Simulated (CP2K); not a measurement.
AlAs:

```
As Al
1.0
     4.00279    0.00000    0.00000
     2.00140    3.46652    0.00000
     2.00140    1.15551    3.26826
As Al
1 1
Direct
  0.75000 0.75000 0.75000
  0.00000 0.00000 0.00000
```

Program: CP2K 2026.2. Alike in all runs: task atomic charges; potentials or basis POTENTIAL_UZH As GTH-PBE-q5, Al GTH-PBE-q3; TZVP-MOLOPT-PBE-GTH basis; no spin polarisation; cell as given; k mesh 8 × 8 × 8; smearing fermi-dirac 0.05 eV.

**Question.** Order these runs on this cell by their band gap on the k mesh, lowest first.
A. level OLYP
B. level PW91
C. level MS2
D. level PBEsol
E. level HLE16

**Answer.** D (1.29 eV), B (1.48 eV), A (1.75 eV), C (2.01 eV), E (2.40 eV).

Caveats: the basis of atomic orbitals isn't converged, which shifts pressures, moduli and gaps; the potentials were made for a functional far from this one (some runs).

A k mesh can miss the band edges.

Runs at the PBE level aren't shown here.

Timing: 5 timed runs behind this (inputs of 2 atoms) needed 34 to 78 s of wall time each (median 40 s), on one thread of Arm Neoverse V1. Launch command: `OMP_NUM_THREADS=1 cp2k.psmp -i alas_charges.inp -o alas_charges.out`. The hosts were shared, so the times are rough.
